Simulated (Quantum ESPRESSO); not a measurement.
Write the native input for Quantum ESPRESSO 7.5 that does the following.

```yaml
Task: single point
Functional: PBE
Potentials_or_basis: SSSP 1.3 efficiency PBE
Cutoff: 816 eV
Density_cutoff: 6531 eV
k_mesh: 9 × 9 × 7
Occupations: fermi-dirac, width 0.05 eV
Spin: no spin polarisation
Mixing_beta: 0.5
Most_SCF_iterations: 120
SCF_threshold: 6e-10 Ry
```

Crystal: CdO2.

```
Cd O
1.0
     3.47623    0.00000    0.00000
    -1.73811    3.01050    0.00000
     0.00000    0.00000    4.14808
Cd O
1 2
Direct
  0.99450 0.00472 0.99246
  0.34136 0.66529 0.24291
  0.68025 0.34163 0.74211
```

The cell comes from a database or a generator and needn't be the stable form of this composition.

The cell isn't the ideal one: atoms moved at random, drawn with an rms of 0.05 Å.

These files were run (other wordings do the same):

pw.in

```
&CONTROL
  calculation = 'scf'
  prefix = 'pwscf'
  outdir = './tmp'
  pseudo_dir = './pseudo'
  tprnfor = .true.
  tstress = .true.
  disk_io = 'nowf'
/
&SYSTEM
  ibrav = 0
  nat = 3
  ntyp = 2
  ecutwfc = 60
  ecutrho = 480
  nbnd = 19
  occupations = 'smearing'
  smearing = 'fd'
  degauss = 0.00367493
/
&ELECTRONS
  conv_thr = 6d-10
  electron_maxstep = 120
  mixing_beta = 0.5
/
ATOMIC_SPECIES
Cd   112.4140 Cd.pbe-dn-rrkjus_psl.0.3.1.UPF
O     15.9990 O.pbe-n-kjpaw_psl.0.1.UPF
CELL_PARAMETERS angstrom
   3.4762295762    0.0000000000    0.0000000000
  -1.7381147881    3.0105031223    0.0000000000
   0.0000000000    0.0000000000    4.1480760000
ATOMIC_POSITIONS crystal
Cd    -0.0055000000    0.0047190000   -0.0075420000
O      0.3413590000    0.6652910000    0.2429060000
O      0.6802470000    0.3416310000    0.7421090000
K_POINTS automatic
9 9 7 0 0 0
```

Potentials or basis: SSSP 1.3 efficiency PBE.

Run with:

```bash
$ OMP_NUM_THREADS=1 pw.x -in pw.in > pw.out
```

It gave:

* Pressure: -6.1 GPa
* Largest force: 0.533 eV/Å
* Band gap on the k mesh: none (metal or under the smearing width)

Run time: 2.8 min on 1 thread of Arm Neoverse V2, on a shared host, peak memory 0.4 GiB.
